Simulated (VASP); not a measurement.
# Zn2SeS: single point with PBE

Zn2SeS:

```
CELL_PARAMETERS angstrom
3.95028 0.00000 0.00000
0.00000 3.95028 0.00000
0.00000 0.00000 5.58667
ATOMIC_POSITIONS crystal
Zn 0.50000 0.00000 0.76307
Zn 0.00000 0.50000 0.23693
Se 0.00000 0.00000 0.50000
S 0.50000 0.50000 0.00000
```

The cell comes from a database or a generator and needn't be the stable form of this composition.

```yaml
Program: VASP 6.6.1
Task: single point
Functional: PBE
Potentials_or_basis: VASP PAW PBE potentials, release 64 (Zn, Se, S)
Cutoff: 520 eV
k_mesh: 8 × 8 × 6
Occupations: gaussian, width 0.01 eV
Spin: no spin polarisation
```

| Quantity | Value |
| --- | --- |
| Pressure | 0.2 GPa |
| Band gap on the k mesh | 1.48 eV, direct |

Levels at points of the mesh, in eV from the valence-band top:
| k point | band 14 | band 15 | band 16 | band 17 | band 18 | band 19 | band 20 | band 21 | band 22 | band 23 |
| --- | --- | --- | --- | --- | --- | --- | --- | --- | --- | --- |
| (0.00, 0.00, 0.00) | -2.21 | -2.21 | -0.07 | 0.00 | 0.00 | 1.48 | 3.23 | 3.68 | 6.06 | 6.06 |
| (0.50, 0.00, 0.00) | -3.92 | -2.50 | -2.44 | -1.27 | -0.56 | 4.13 | 4.55 | 6.09 | 6.50 | 7.04 |
| (0.50, 0.50, 0.00) | -4.61 | -2.36 | -2.15 | -2.15 | -1.95 | 2.96 | 3.42 | 3.70 | 3.70 | 10.23 |
| (0.00, 0.00, 0.50) | -2.73 | -1.58 | -1.58 | -0.90 | -0.90 | 3.86 | 4.01 | 4.36 | 4.41 | 8.13 |
| (0.50, 0.00, 0.50) | -5.01 | -1.24 | -0.93 | -0.84 | -0.51 | 2.68 | 2.93 | 6.45 | 6.49 | 6.72 |
| (0.50, 0.50, 0.50) | -4.57 | -2.74 | -2.68 | -2.68 | -2.53 | 5.50 | 5.57 | 5.57 | 5.59 | 7.27 |

Wall time 2.4 min on 1 thread of Intel(R) Xeon(R) Platinum 8488C (Sapphire Rapids), with other jobs on the host, peak memory 0.27 GiB.

A hybrid or GW would open this gap; PBE tends to underestimate it.
